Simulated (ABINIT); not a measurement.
# HfS2 (P-3m1) in ABINIT: notebook

Aim: see how the results for HfS2 move with the level of theory and the settings. Levels: SOGGA, BP86, LDA. Tasks: band structure.

Program: ABINIT 10.8.3 (patched build). These are calculated values, not measurements. Logs are shortened: lines on timing, memory, paths and dates and some standing lists are left out, and cuts for length are marked. The log counts tension as positive stress, the text compression.

**Experimental background.**

From “Stress-Tuned Optical Transitions in Layered 1T-MX2 (M=Hf, Zr, Sn; X=S, Se) Crystals”, 2022, pmc:9565717, for a bulk crystal of HfS2: band gap 1.96 eV (indirect).

From “Stress-Tuned Optical Transitions in Layered 1T-MX2 (M= Hf, Zr, Sn; X= S, Se) Crystals”, 2022, arxiv:2210.12074, for a bulk crystal of HfS2: band gap 1.96 eV (indirect).

The runs below are set against these values where they give the same quantity.

## 1. Starting point

Symmetry: P-3m1, No. 164, trigonal system. Conventional cell: a = 3.640 Å, b = 3.640 Å, c = 6.056 Å, α = 90.00°, β = 90.00°, γ = 120.00°. Around Hf (site symmetry -3m) lie 6 S at 2.54 Å. S (site symmetry 3m) has 3 Hf at 2.54 Å as nearest neighbours.

The cell is a database's computed one.

## 2. Band structure, SOGGA

Contents of run.abi:

```
ndtset 2

pp_dirpath "./"
pseudos "Hf.GGA_PBE-JTH.xml, S.GGA_PBE-JTH.xml"

acell 6.8779684858 6.8779684858 11.4433545989
rprim
     1.0000000000     0.0000000000     0.0000000000
    -0.5000000000     0.8660254038     0.0000000000
     0.0000000000     0.0000000000     1.0000000000
ntypat 2
znucl 72 16
natom 3
typat 1 2 2
xred
     0.0000000000     0.0000000000     0.0000000000
     0.3333333333     0.6666666667     0.2360479500
     0.6666666667     0.3333333333     0.7639520500

ecut 544.227725 eV
pawecutdg 40.0

ixc -150130

occopt 3
tsmear 0.05 eV

nstep 100

iomode 3
prtwf 0
prteig 0
prtebands 0
enunit 2
prtden1 1

kptopt1 1
ngkpt1 8 8 5
nshiftk1 1
shiftk1 0.0 0.0 0.0
nband1 16
tolvrs1 1.0e-9

iscf2 -2
getden2 1
nband2 20
nbdbuf2 2
tolwfr2 1.0e-12
kptopt2 -7
ndivsm2 6
prteig2 1
kptbounds2
     0.0000000000     0.0000000000     0.0000000000
     0.5000000000     0.0000000000     0.0000000000
     0.3333333333     0.3333333333     0.0000000000
     0.0000000000     0.0000000000     0.0000000000
     0.0000000000     0.0000000000     0.5000000000
     0.5000000000     0.0000000000     0.5000000000
     0.3333333333     0.3333333333     0.5000000000
     0.0000000000     0.0000000000     0.5000000000
```

Potentials or basis: JTH PAW PBE v2.0.

Command:

```sh
$ abinit run.abi > log 2>&1
```

run.abo:

```text
.Version 10.8.3 of ABINIT
 DATASET    1 : space group P-3 m 1 (#164); Bravais hP (primitive hexag.)
================================================================================
 Values of the parameters that define the memory need for DATASET  1.
     intxc =       0    ionmov =       0      iscf =      17    lmnmax =      18
     lnmax =       6     mgfft =      48  mpssoang =       3    mqgrid =    3258
     natom =       3  nloc_mem =       2    nspden =       1   nspinor =       1
    nsppol =       1      nsym =      12    n1xccc =       1    ntypat =       2
    occopt =       3   xclevel =       2
       mpw =        2020          nfft =       43200          nkpt =          40
 PAW method is used; the additional fine FFT grid is defined by:
   mgfftf=        72    nfftf =    115200
================================================================================
================================================================================

 DATASET    2 : space group P-3 m 1 (#164); Bravais hP (primitive hexag.)
================================================================================
 Values of the parameters that define the memory need for DATASET  2.
     intxc =       0    ionmov =       0      iscf =      -2    lmnmax =      18
     lnmax =       6     mgfft =      48  mpssoang =       3    mqgrid =    3258
     natom =       3  nloc_mem =       2    nspden =       1   nspinor =       1
    nsppol =       1      nsym =      12    n1xccc =       1    ntypat =       2
    occopt =       3   xclevel =       2
       mpw =        2021          nfft =       43200          nkpt =          71
 PAW method is used; the additional fine FFT grid is defined by:
   mgfftf=        72    nfftf =    115200
================================================================================
================================================================================

--------------------------------------------------------------------------------
------------- Echo of variables that govern the present computation ------------
--------------------------------------------------------------------------------
 -outvars: echo values of preprocessed input variables --------
            acell      6.8779684858E+00  6.8779684858E+00  1.1443354599E+01 Bohr
              amu      1.78490000E+02  3.20660000E+01
             ecut      2.00000000E+01 Hartree
           enunit           2
           getden1          0
           getden2          1
             iscf1         17
             iscf2         -2
                       outvar_i_n : Printing only first  50 k-points.
              ixc     -150130
           jdtset        1    2
                       outvar_i_n : Printing only first  50 k-points.
           kptopt1          1
           kptopt2         -7
         kptrlatt        8    0    0      0    8    0      0    0    5
          kptrlen1     5.50237479E+01
          kptrlen2     3.00000000E+01
            natom           3
            nband1         16
            nband2         20
           nbdbuf1          0
           nbdbuf2          2
           ndtset           2
           ndivsm1          0
           ndivsm2          6
            ngfft          30      30      48
          ngfftdg          40      40      72
             nkpt1         40
             nkpt2         71
            nstep         100
             nsym          12
           ntypat           2
           occopt           3
        pawecutdg      4.00000000E+01 Hartree
         pawxcdev           0
        prtebands           0
           prteig1          0
           prteig2          1
            prtwf           0
            rprim      1.0000000000E+00  0.0000000000E+00  0.0000000000E+00
                      -5.0000000000E-01  8.6602540380E-01  0.0000000000E+00
                       0.0000000000E+00  0.0000000000E+00  1.0000000000E+00
[... 847 lines left out ...]
- [ -3.4389842,   5.9564954,   0.0000000, ]
- [  0.0000000,   0.0000000,  11.4433546, ]
lattice_lengths: [   6.87797,    6.87797,   11.44335, ]
lattice_angles: [ 90.000,  90.000, 120.000, ] # degrees, (23, 13, 12)
lattice_volume:   4.6881808E+02
convergence: {deltae:  0.000E+00, res2:  0.000E+00, residm:  9.995E-13, diffor:  0.000E+00, }
etotal    :  -7.07756083E+01
entropy   :   0.00000000E+00
fermie    :   6.24837451E-02
cartesian_stress_tensor: null
pressure_GPa: null
xred      :
- [  0.0000E+00,   0.0000E+00,   0.0000E+00, Hf]
- [  3.3333E-01,   6.6667E-01,   2.3605E-01,  S]
- [  6.6667E-01,   3.3333E-01,   7.6395E-01,  S]
cartesian_forces: null
force_length_stats: {min: null, max: null, mean: null, }
...

 Integrated electronic density in atomic spheres:
 ------------------------------------------------
 Atom  Sphere_radius  Integrated_density
    1        2.41119          9.40837366
    2        1.90380          3.58515425
    3        1.90380          3.58515425

================================================================================

 ----iterations are completed or convergence reached----

 Mean square residual over all n,k,spin=   59.887E-14; max=  99.952E-14
 reduced coordinates (array xred) for    3 atoms
       0.000000000000      0.000000000000      0.000000000000
       0.333333333333      0.666666666667      0.236047950000
       0.666666666667      0.333333333333      0.763952050000

 cartesian coordinates (angstrom) at end:
    1      0.00000000000000     0.00000000000000     0.00000000000000
    2      0.00000000000000     2.10136109269176     1.42940310617541
    3      1.81983208876259     1.05068054634588     4.62615935973634
 length scales=  6.877968485800  6.877968485800 11.443354598900 bohr
              =  3.639664177525  3.639664177525  6.055562465912 angstroms
 Eigenvalues (hartree) for nkpt=  71  k points:
 kpt#   1, nband= 20, wtk=  1.00000, kpt=  0.0000  0.0000  0.0000 (reduced coord)
  -2.23296   -1.08146   -1.07706   -1.07706   -0.43606   -0.37405   -0.12769   -0.05942
  -0.05942    0.03942    0.04073    0.04073    0.11446    0.11446    0.13909    0.23723
   0.24686    0.24686    0.25001    0.38990
 kpt#   2, nband= 20, wtk=  1.00000, kpt=  0.0417  0.0000  0.0000 (reduced coord)
  -2.23296   -1.08144   -1.07718   -1.07709   -0.43530   -0.37417   -0.12678   -0.06053
  -0.05899    0.03511    0.03856    0.04005    0.11532    0.11705    0.14026    0.23747
   0.24079    0.24650    0.26213    0.39089
 kpt#   3, nband= 20, wtk=  1.00000, kpt=  0.0833  0.0000  0.0000 (reduced coord)
  -2.23295   -1.08137   -1.07755   -1.07717   -0.43304   -0.37452   -0.12410   -0.06353
  -0.05777    0.02087    0.03296    0.04134    0.11580    0.12385    0.14395    0.23012
   0.24573    0.25032    0.27829    0.38545
 kpt#   4, nband= 20, wtk=  1.00000, kpt=  0.1250  0.0000  0.0000 (reduced coord)
  -2.23293   -1.08126   -1.07813   -1.07730   -0.42938   -0.37507   -0.11974   -0.06757
  -0.05589    0.00226    0.02568    0.04187    0.11404    0.13295    0.14957    0.22645
   0.24528    0.26474    0.29618    0.38121
 kpt#   5, nband= 20, wtk=  1.00000, kpt=  0.1667  0.0000  0.0000 (reduced coord)
[... 252 lines left out ...]
  -2.23292   -1.08123   -1.07825   -1.07735   -0.42265   -0.38448   -0.08787   -0.07809
  -0.05510    0.00060    0.00311    0.01892    0.12166    0.12421    0.16832    0.22748
   0.24948    0.30420    0.32170    0.37691
 kpt#  69, nband= 20, wtk=  1.00000, kpt=  0.0513  0.0513  0.5000 (reduced coord)
  -2.23294   -1.08136   -1.07761   -1.07719   -0.42673   -0.38444   -0.09122   -0.06979
  -0.05675   -0.00593    0.01747    0.02842    0.11748    0.12071    0.15794    0.23709
   0.25472    0.28671    0.31435    0.37885
 kpt#  70, nband= 20, wtk=  1.00000, kpt=  0.0256  0.0256  0.5000 (reduced coord)
  -2.23296   -1.08144   -1.07720   -1.07709   -0.42927   -0.38442   -0.09347   -0.06205
  -0.05800   -0.01445    0.03155    0.03503    0.11443    0.11598    0.15056    0.24857
   0.25777    0.27238    0.30962    0.37082
 kpt#  71, nband= 20, wtk=  1.00000, kpt=  0.0000  0.0000  0.5000 (reduced coord)
  -2.23296   -1.08147   -1.07706   -1.07706   -0.43013   -0.38441   -0.09425   -0.05846
  -0.05846   -0.01835    0.03743    0.03743    0.11331    0.11331    0.14802    0.25874
   0.25874    0.26174    0.30805    0.36818
 Eigenvalues (   eV  ) for nkpt=  71  k points:
 kpt#   1, nband= 20, wtk=  1.00000, kpt=  0.0000  0.0000  0.0000 (reduced coord)
 -60.76196  -29.42810  -29.30826  -29.30826  -11.86593  -10.17845   -3.47467   -1.61687
  -1.61687    1.07275    1.10844    1.10844    3.11454    3.11454    3.78473    6.45544
   6.71731    6.71731    6.80317   10.60961
 kpt#   2, nband= 20, wtk=  1.00000, kpt=  0.0417  0.0000  0.0000 (reduced coord)
 -60.76186  -29.42745  -29.31166  -29.30902  -11.84514  -10.18167   -3.44999   -1.64722
  -1.60533    0.95536    1.04930    1.08987    3.13811    3.18515    3.81654    6.46190
   6.55213    6.70766    7.13288   10.63676
 kpt#   3, nband= 20, wtk=  1.00000, kpt=  0.0833  0.0000  0.0000 (reduced coord)
 -60.76154  -29.42556  -29.32160  -29.31125  -11.78365  -10.19112   -3.37684   -1.72864
  -1.57201    0.56785    0.89697    1.12490    3.15106    3.37019    3.91717    6.26181
   6.68676    6.81153    7.57275   10.48857
 kpt#   4, nband= 20, wtk=  1.00000, kpt=  0.1250  0.0000  0.0000 (reduced coord)
 -60.76104  -29.42254  -29.33736  -29.31478  -11.68415  -10.20605   -3.25836   -1.83859
  -1.52076    0.06162    0.69881    1.13937    3.10308    3.61789    4.07011    6.16207
   6.67440    7.20381    8.05959   10.37316
 kpt#   5, nband= 20, wtk=  1.00000, kpt=  0.1667  0.0000  0.0000 (reduced coord)
[... 253 lines left out ...]
  -1.49948    0.01634    0.08471    0.51474    3.31052    3.37996    4.58015    6.18992
   6.78864    8.27761    8.75384   10.25621
 kpt#  69, nband= 20, wtk=  1.00000, kpt=  0.0513  0.0513  0.5000 (reduced coord)
 -60.76148  -29.42529  -29.32326  -29.31173  -11.61183  -10.46122   -2.48220   -1.89915
  -1.54413   -0.16145    0.47534    0.77322    3.19669    3.28464    4.29780    6.45151
   6.93126    7.80183    8.55391   10.30903
 kpt#  70, nband= 20, wtk=  1.00000, kpt=  0.0256  0.0256  0.5000 (reduced coord)
 -60.76184  -29.42744  -29.31211  -29.30911  -11.68090  -10.46048   -2.54335   -1.68853
  -1.57833   -0.39314    0.85847    0.95323    3.11374    3.15600    4.09697    6.76382
   7.01440    7.41182    8.42517   10.09058
 kpt#  71, nband= 20, wtk=  1.00000, kpt=  0.0000  0.0000  0.5000 (reduced coord)
 -60.76196  -29.42816  -29.30823  -29.30823  -11.70434  -10.46021   -2.56468   -1.59082
  -1.59082   -0.49940    1.01841    1.01841    3.08343    3.08343    4.02780    7.04067
   7.04067    7.12238    8.38260   10.01869

== END DATASET(S) ==============================================================
================================================================================

 -outvars: echo values of variables after computation  --------
            acell      6.8779684858E+00  6.8779684858E+00  1.1443354599E+01 Bohr
           etotal1    -7.0775608254E+01
            fcart1    -3.1319076017E-28 -3.0136794949E-28  1.4456028966E-19
                       1.5659538009E-28  5.1232551412E-28 -1.7530797432E-03
                       1.5659538009E-28 -2.1095756464E-28  1.7530797432E-03
            rprim      1.0000000000E+00  0.0000000000E+00  0.0000000000E+00
                      -5.0000000000E-01  8.6602540380E-01  0.0000000000E+00
                       0.0000000000E+00  0.0000000000E+00  1.0000000000E+00
           strten1     1.0939571942E-04  1.0939571903E-04  3.2421956277E-05
                       0.0000000000E+00  0.0000000000E+00  0.0000000000E+00
           xangst      0.0000000000E+00  0.0000000000E+00  0.0000000000E+00
                       1.0173469168E-16  2.1013610927E+00  1.4294031062E+00
                       1.8198320888E+00  1.0506805463E+00  4.6261593597E+00
             xred      0.0000000000E+00  0.0000000000E+00  0.0000000000E+00
                       3.3333333333E-01  6.6666666667E-01  2.3604795000E-01
                       6.6666666667E-01  3.3333333333E-01  7.6395205000E-01
 Calculation completed.
```

It took 2.2 min on 1 thread of Arm Neoverse V1, shared host; peak memory 0.15 GiB.

Results:

- Free energy: -1925.9024 eV
- Pressure: -2.5 GPa
- Largest force: 0.090 eV/Å
- Band gap on the k mesh: 1.12 eV, indirect (least direct gap 1.85 eV)
- Band gap along the path: 1.10 eV, indirect (least direct gap 1.91 eV)
- Valence electrons inside the program's atomic spheres: Hf 9.41; S 3.59

Forces in eV/Å, atoms in the order of the input:
```
Hf   0.000  0.000  0.000
S    0.000  0.000 -0.090
S    0.000  0.000  0.090
```

Stress tensor (GPa, compression positive):
```
-3.22  0.00  0.00
 0.00 -3.22  0.00
 0.00  0.00 -0.95
```

Levels at the corners of the path, in eV from the valence-band top:
| point | band 10 | band 11 | band 12 | band 13 | band 14 | band 15 |
| --- | --- | --- | --- | --- | --- | --- |
| Γ | -0.07 | -0.03 | -0.03 | 1.97 | 1.97 | 2.64 |
| M | -2.42 | -1.78 | -1.25 | 1.25 | 4.04 | 4.05 |
| K | -2.05 | -2.05 | -1.65 | 2.55 | 3.72 | 3.72 |
| Γ | -0.07 | -0.03 | -0.03 | 1.97 | 1.97 | 2.64 |
| A | -1.64 | -0.12 | -0.12 | 1.94 | 1.94 | 2.89 |
| L | -2.29 | -1.07 | -0.92 | 1.10 | 4.04 | 4.08 |
| H | -2.06 | -1.76 | -1.76 | 2.73 | 3.41 | 3.41 |
| A | -1.64 | -0.12 | -0.12 | 1.94 | 1.94 | 2.89 |

Caveat: the PAW data sets were made with another functional, which shifts forces and pressure a little; spin-orbit coupling is left out, which moves the levels of the heavy elements.

(Continued in part 2 of 2.)
